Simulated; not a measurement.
**LiBH₇N: field gradients at two levels of theory**

Cell: a computed structure from the Materials Project (it need not be an observed phase).

Space group Pnma (No. 62); a = 5.9984, b = 4.5114, c = 14.7056 Å.

```
site  Wyckoff  site symmetry       x       y       z
  Li       4c            .m.  0.3798  0.7500  0.9272
   B       4c            .m.  0.4193  0.7500  0.0974
  H9       4c            .m.  0.1057  0.7500  0.7881
 H13       8d              1  0.9804  0.9293  0.8699
 H21       4c            .m.  0.2433  0.7500  0.0544
 H25       4c            .m.  0.5801  0.7500  0.0451
 H29       8d              1  0.4269  0.9695  0.1464
   N       4c            .m.  0.0801  0.7500  0.8571
```

One atom of each set is listed.

First run. All values are calculated (DFT, PBE, plane waves and PAW, scalar-relativistic, 420 eV cutoff, Γ-centred 6×7×3 k-points, Fermi–Dirac smearing 0.05 eV), not measured.

```json
{"site": "Li", "V_zz (10²¹ V/m²)": "-0.18", "η": "0.08"}
{"site": "B", "V_zz (10²¹ V/m²)": "0.14", "η": "0.38"}
{"site": "H9", "V_zz (10²¹ V/m²)": "3.50", "η": "0.09"}
{"site": "H13", "V_zz (10²¹ V/m²)": "3.50", "η": "0.10"}
{"site": "H21", "V_zz (10²¹ V/m²)": "1.71", "η": "0.11"}
{"site": "H25", "V_zz (10²¹ V/m²)": "1.66", "η": "0.00"}
{"site": "H29", "V_zz (10²¹ V/m²)": "1.79", "η": "0.10"}
{"site": "N", "V_zz (10²¹ V/m²)": "-7.14", "η": "0.04"}
```

Second run. The same atoms and settings, except that the functional is r2SCAN and the cutoff is 500 eV.

Task: Given the first result, estimate the second.

Result: 

```tsv
site	V_zz	η	change of V_zz
Li	-0.18	0.04	0.00
B	0.16	0.49	+0.02
H9	3.44	0.10	-0.06
H13	3.45	0.10	-0.05
H21	1.71	0.12	0.00
H25	1.65	0.00	-0.01
H29	1.79	0.10	0.00
N	-7.41	0.03	-0.27
```

The largest change of V_zz is on N, from -7.14 to -7.41. In per cent, |V_zz| changes by -2 to 0 on H, +4 on N (all sites that start above 0.5).

With these PAW files V_zz is typically within 2 to 3 % of all-electron values, but misses above 10 % occur on Li. The lattice is static: at room temperature NH₃ and BH₄ may turn and average the couplings of their hydrogen.
For the second run: The largest force is 0.4 eV/Å, so the atoms aren't at the calculated equilibrium and relaxing them would move these values.

Time and hardware: of two timed runs behind this (inputs of 40 atoms), the shorter needed 1.7 min of wall time and the longer 3.4 min, on one thread of Arm Neoverse V1. Launch command: `dft run input.yaml --threads 1 --pin off --max-ram 2560MiB --backend cpu --events-out ev --progress --plain --runs-dir out`. The hosts were shared, so the times are rough. The program was a development build.
